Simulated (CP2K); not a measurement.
# CoO (P3m1) in CP2K: reference runs, part 2 of 2

CP2K 2026.2. Earlier steps stand in the parts before.

## 3. Single point, PBE, collinear spin, ferromagnetic start (atoms moved at random, drawn with an rms of 0.05 Å)

Contents of coo_scf.inp:

```
&GLOBAL
  PROJECT coo_scf
  RUN_TYPE ENERGY_FORCE
  PRINT_LEVEL LOW
&END GLOBAL
&FORCE_EVAL
  METHOD QS
  STRESS_TENSOR ANALYTICAL
  &DFT
    BASIS_SET_FILE_NAME BASIS_MOLOPT_UZH
    POTENTIAL_FILE_NAME POTENTIAL_UZH
    UKS T
    MULTIPLICITY 5
    &MGRID
      CUTOFF 850
      REL_CUTOFF 60
      NGRIDS 5
    &END MGRID
    &QS
      METHOD GPW
      EPS_DEFAULT 1.0E-10
    &END QS
    &KPOINTS
      SCHEME MONKHORST-PACK 10 10 5
      GAMMA_CENTERED T
      SYMMETRY T
      SYMMETRY_BACKEND SPGLIB
    &END KPOINTS
    &SCF
      SCF_GUESS ATOMIC
      EPS_SCF 1.0E-6
      MAX_SCF 150
      ADDED_MOS 20 24
      CHOLESKY OFF
      EPS_EIGVAL 1.0E-7
      &DIAGONALIZATION ON
        ALGORITHM STANDARD
      &END DIAGONALIZATION
      &MIXING ON
        METHOD PULAY_MIXING
        ALPHA 0.4
        BETA 1.5
        NBUFFER 6
      &END MIXING
      &SMEAR ON
        METHOD FERMI_DIRAC
        ELECTRONIC_TEMPERATURE 580.23
      &END SMEAR
    &END SCF
    &XC
      &XC_FUNCTIONAL PBE
      &END XC_FUNCTIONAL
    &END XC
    &PRINT
      &KPOINTS ON
      &END KPOINTS
      &MULLIKEN ON
      &END MULLIKEN
      &MO ON
        ENERGIES T
        OCCUPATION_NUMBERS T
        &EACH
          QS_SCF 0
        &END EACH
        ADD_LAST NUMERIC
      &END MO
      &LOWDIN ON
      &END LOWDIN
      &HIRSHFELD ON
        SHAPE_FUNCTION DENSITY
      &END HIRSHFELD
    &END PRINT
  &END DFT
  &SUBSYS
    &CELL
      A 3.1976457435 0.0000000000 0.0000000000
      B -1.5988228718 2.7692424462 0.0000000000
      C 0.0000000000 0.0000000000 5.2287097100
      PERIODIC XYZ
    &END CELL
    &COORD
      SCALED
      Co  0.3360110000 0.6774830000 0.4959470000
      Co  0.0116800000 0.0069190000 0.0012790000
      O   0.3425860000 0.6630980000 0.8624600000
      O   -0.0158960000 -0.0233000000 0.3705840000
    &END COORD
    &KIND Co
      BASIS_SET TZVP-MOLOPT-PBE-GTH-q17
      POTENTIAL GTH-PBE-q17
      MAGNETIZATION 2.0
    &END KIND
    &KIND O
      BASIS_SET TZVP-MOLOPT-PBE-GTH-q6
      POTENTIAL GTH-PBE-q6
    &END KIND
    &PRINT
      &ATOMIC_COORDINATES ON
      &END ATOMIC_COORDINATES
      &CELL ON
      &END CELL
      &SYMMETRY ON
      &END SYMMETRY
    &END PRINT
  &END SUBSYS
  &PRINT
    &FORCES ON
    &END FORCES
    &STRESS_TENSOR ON
    &END STRESS_TENSOR
  &END PRINT
&END FORCE_EVAL
```

Potentials or basis: POTENTIAL_UZH Co GTH-PBE-q17, O GTH-PBE-q6; TZVP-MOLOPT-PBE-GTH basis.

On the command line:

```bash
> OMP_NUM_THREADS=1 mpirun -n 2 cp2k.psmp -i coo_scf.inp -o coo_scf.out
```

coo_scf.out:

```text

 CP2K| version string:                                       CP2K version 2026.2
 CP2K| Input file name                                               coo_scf.inp

 GLOBAL| Force Environment number                                              1
 GLOBAL| Basis set file name                                    BASIS_MOLOPT_UZH
 GLOBAL| Potential file name                                       POTENTIAL_UZH
 GLOBAL| MM Potential file name                                     MM_POTENTIAL
 GLOBAL| Coordinate file name                                      __STD_INPUT__
 GLOBAL| Method name                                                        CP2K
 GLOBAL| Project name                                                    coo_scf
 GLOBAL| Run type                                                   ENERGY_FORCE
 GLOBAL| FFT library                                                       FFTW3
 GLOBAL| Diagonalization library                                       ScaLAPACK
 GLOBAL| Cholesky decomposition library                                ScaLAPACK
 GLOBAL| DGEMM library                                                      BLAS
 GLOBAL| Direct generalized diagonalization requested                          F
 GLOBAL| Matrix multiplication library                                 ScaLAPACK
 GLOBAL| Global print level                                                  LOW
 GLOBAL| Total number of message passing processes                             2
 GLOBAL| Number of threads for this process                                    1
 GLOBAL| CPU model name                                                  UNKNOWN

 CELL| Volume [angstrom^3]:                                            46.300519
 CELL| Vector a [angstrom]:       3.198     0.000     0.000   |a| =     3.197646
 CELL| Vector b [angstrom]:      -1.599     2.769     0.000   |b| =     3.197646
 CELL| Vector c [angstrom]:       0.000     0.000     5.229   |c| =     5.228710
 CELL| Angle (b,c), alpha [degree]:                                    90.000000
 CELL| Angle (a,c), beta  [degree]:                                    90.000000
 CELL| Angle (a,b), gamma [degree]:                                   120.000000
 CELL| Numerically orthorhombic:                                              NO
 CELL| Periodicity                                                           XYZ

 CELL_REF| Volume [angstrom^3]:                                        46.300519
 CELL_REF| Vector a [angstrom     3.198     0.000     0.000   |a| =     3.197646
 CELL_REF| Vector b [angstrom    -1.599     2.769     0.000   |b| =     3.197646
 CELL_REF| Vector c [angstrom     0.000     0.000     5.229   |c| =     5.228710
[... 940 lines left out ...]
 MO| E(Fermi):            0.307143 a.u.          8.357781 eV

 [... the levels of further k-points ...]

  Integrated spin density:                                          5.9806017286
  Integrated absolute spin density:                                 5.9818925435

 !-----------------------------------------------------------------------------!
                     Mulliken Population Analysis

 #  Atom  Element  Kind  Atomic population (alpha,beta) Net charge  Spin moment
       1     Co       1         9.440910     6.761938     0.797152     2.678972
       2     Co       1         9.437357     6.764062     0.798581     2.673295
       3     O        2         3.559702     3.244054    -0.803755     0.315648
       4     O        2         3.552332     3.239645    -0.791977     0.312687
 # Total charge and spin       25.990301    20.009699     0.000000     5.980602

 !-----------------------------------------------------------------------------!

 !-----------------------------------------------------------------------------!
                           Hirshfeld Charges

  #Atom  Element  Kind  Ref Charge     Population       Spin moment  Net charge
      1       Co     1      17.000    9.688   7.065            2.623      0.247
      2       Co     1      17.000    9.686   7.069            2.618      0.245
      3       O      2       6.000    3.309   2.938            0.371     -0.247
      4       O      2       6.000    3.307   2.938            0.368     -0.245

  Total Charge                                                           -0.000
 !-----------------------------------------------------------------------------!

 LOWDIN POPULATION ANALYSIS

 #  Atom  Element  Kind  Atomic population (alpha,beta) Net charge  Spin moment
       1     Co       1        10.222573     7.551363    -0.773935     2.671210
       2     Co       1        10.197725     7.534836    -0.732561     2.662888
       3     O        2         2.790500     2.464942     0.744558     0.325558
       4     O        2         2.779504     2.458558     0.761938     0.320945
 # Total charge and spin       25.990301    20.009699     0.000000     5.980602

 ENERGY| Total FORCE_EVAL ( QS ) energy [hartree]           -322.773334794249536

 FORCES| Atomic forces [hartree/bohr]
 FORCES|   Atom     x               y               z               |f|
 FORCES|      1 -1.37609802E-03 -1.17718501E-02 -3.50537319E-03   1.23595203E-02
 FORCES|      2  1.03626195E-03 -2.97831986E-03 -8.60297653E-03   9.16271975E-03
 FORCES|      3 -1.15693350E-03  2.71670967E-03  1.20596836E-02   1.24159162E-02
 FORCES|      4  1.48659155E-03  1.20963792E-02  2.15223016E-04   1.21892849E-02
 FORCES| Sum    -1.01780261E-05  6.29189459E-05  1.66556906E-04
 FORCES| Total atomic force                                       1.78335608E-04

 STRESS| Analytical stress tensor [bar]
 STRESS|                        x                   y                   z
 STRESS|      x        5.58426420087E+04   5.23253031578E+03   1.09656685213E+02
 STRESS|      y        5.23253031578E+03   1.90694236248E+04  -1.75862739596E+04
 STRESS|      z        1.09656685213E+02  -1.75862739596E+04   6.39940159749E+04
 STRESS| 1/3 Trace                                             4.63020272028E+04
 STRESS| Determinant                                           4.91030221771E+13

 STRESS| Eigenvectors and eigenvalues of the analytical stress tensor [bar]
 STRESS|                        1                   2                   3
 STRESS| Eigenvalues   1.24315659111E+04   5.62312199954E+04   7.02432957020E+04
 STRESS|      x          -0.114137732538      0.986905494355     -0.113974221749
 STRESS|      y           0.940205006668      0.070246631919     -0.333286597600
 STRESS|      z           0.320916069163      0.145199710455      0.935911278187
```

Wall time 9.1 min (2 MPI ranks of Arm Neoverse V2, shared host).

The run converged, but a check on its numbers failed (symmetry, net force, bounds or a known fault of this set-up), so they aren't taken as properties of the crystal.

Caveat: the basis of atomic orbitals isn't converged, which shifts pressures, moduli and gaps.
